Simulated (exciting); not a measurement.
Something may be wrong with this exciting sodium calculation of SiC (Moissanite 3C).

The input input.xml:

```xml
<input>
  <title>SiC</title>
  <structure speciespath="./" tshift="false">
    <crystal scale="1">
      <basevect>0.000000000000 4.117713225560 4.117713225560</basevect>
      <basevect>4.117713225560 0.000000000000 4.117713225560</basevect>
      <basevect>4.117713225560 4.117713225560 0.000000000000</basevect>
    </crystal>
    <species speciesfile="Si.xml" rmt="1.96">
      <atom coord="0.000000000000 0.000000000000 0.000000000000"/>
    </species>
    <species speciesfile="C.xml" rmt="1.42">
      <atom coord="0.750000000000 0.750000000000 0.750000000000"/>
    </species>
  </structure>
  <groundstate do="fromscratch" ngridk="10 10 10" rgkmax="6.5" gmaxvr="14" lmaxapw="10" lmaxmat="10" lmaxvr="8" xctype="GGA_PBE" stype="gaussian" swidth="0.00183747" nempty="10" ValenceRelativity="iora*" epsengy="1e-05" epspot="1e-05" maxscl="75" outputlevel="normal"/>
  <properties>
    <bandstructure>
      <plot1d>
        <path steps="80">
          <point coord="0 0 0" label="G"/>
          <point coord="0.5 0 0.5" label="X"/>
          <point coord="0.5 0.25 0.75" label="W"/>
          <point coord="0.375 0.375 0.75" label="K"/>
          <point coord="0 0 0" label="G"/>
          <point coord="0.5 0.5 0.5" label="L"/>
          <point coord="0.625 0.25 0.625" label="U"/>
          <point coord="0.5 0.25 0.75" label="W"/>
          <point coord="0.5 0.5 0.5" label="L"/>
          <point coord="0.375 0.375 0.75" label="K" breakafter="true"/>
          <point coord="0.625 0.25 0.625" label="U"/>
          <point coord="0.5 0 0.5" label="X"/>
        </path>
      </plot1d>
    </bandstructure>
  </properties>
</input>
```

Potentials or basis: all-electron LAPW+lo, shipped species files, valence relativity iora*.

The run is started by

```sh
$ OMP_NUM_THREADS=1 exciting_smp
```

Output:

```text
Parser ERROR: 'gaussian                                                                        ' is not valid selection for stype
```

Question: Diagnose the run.

Answer: The program refused the input. The input holds a flaw that was put in on purpose: smearing word that the schema lacks (stype = gaussian).

Cost: the PBE band structure behind this (2 atoms in its input) lasted 0.02 s of wall time on one thread of Arm Neoverse N1. The host was shared with other jobs, which can slow a run.
